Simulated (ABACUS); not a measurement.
Runs of ABACUS 3.10.1 on SiC (Moissanite 3C). Symmetry: F-43m, No. 216, cubic system. Conventional cell: a = 4.358 Å, b = 4.358 Å, c = 4.358 Å, α = 90.00°, β = 90.00°, γ = 90.00°. Si (site symmetry -43m) is surrounded by 4 C at 1.89 Å. C (site symmetry -43m) is surrounded by 4 Si at 1.89 Å. 

| task | level | potentials or basis | cell | k mesh | cutoff (eV) | max steps of the relaxation | force threshold | optimiser | stress threshold | SCF threshold on the density | gap on the mesh (eV) | pressure (GPa) | relaxed volume (Å³/atom) |
| --- | --- | --- | --- | --- | --- | --- | --- | --- | --- | --- | --- | --- | --- |
| relaxation of cell and atoms | LDA | PseudoDojo NC SR 0.4.1 LDA stringent, DZP LCAO (the cutoffs set its grid) | relaxed | 9 × 9 × 9 | 1361 | 60 | 0.02 eV/Å | cg | 1 kbar | 1e-07 | - | 0.0 | 10.30 |
| relaxation of cell and atoms | LDA-PW92 | PseudoDojo NC SR 0.4.1 LDA stringent, plane waves | relaxed | 8 × 8 × 8 | 1116 | 60 | 0.005 eV/Å | cg | 0.2 kbar | 1e-08 | 1.31 | 0.0 | 10.11 |
| single point | LDA | PseudoDojo NC SR 0.4.1 LDA stringent, DZP LCAO (the cutoffs set its grid) | as given | 9 × 9 × 9 | 1361 | - | - | - | - | 1e-07 | (c) | (a) | - |
| relaxation of cell and atoms | AM05 | PseudoDojo NC SR 0.4.1 PBEsol standard, plane waves | relaxed | 8 × 8 × 8 | 1116 | 60 | 0.01 eV/Å | cg | 1 kbar | 1e-08 | 1.22 | 0.0 | 10.31 |
| single point | LDA-PW92 | PseudoDojo NC SR 0.4.1 LDA stringent, plane waves | as given | 8 × 8 × 8 | 1116 | - | - | - | - | 1e-08 | (b) | -5.0 | - |
| single point | AM05 | PseudoDojo NC SR 0.4.1 PBEsol standard, plane waves | as given | 8 × 8 × 8 | 1116 | - | - | - | - | 1e-08 | 1.22 | -0.7 | - |

Alike in all rows: no spin polarisation; smearing fermi-dirac 0.05 eV.

**Question.** Estimate the missing entries.

**Answer.** (a) -0.9; (b) 1.33; (c) 1.48.

Caveats: the atomic orbitals were generated for these runs and aren't a published set (some runs); the basis of atomic orbitals isn't converged, which shifts pressures, moduli and gaps (some runs); the potentials were made for another functional, which shifts forces and pressure (some runs); an odd mesh through Γ misses points on the zone boundary, where band edges often lie (some runs).

Wall-clock times with 2 atoms in the input: LDA-PW92 band structure, 2.3 s; AM05 band structure, 2.3 s; LDA band structure, 3.3 s; LDA-PW92 cell relaxation, 4.1 s; AM05 cell relaxation, 4.1 s; LDA cell relaxation, 8 s. They ran on 4 MPI ranks of various AMD EPYC and Intel Xeon processors. Launch command: `OMP_NUM_THREADS=1 mpirun -np 4 abacus > log`. Each time covers all that its run computed. The hosts were shared, so the times are rough.
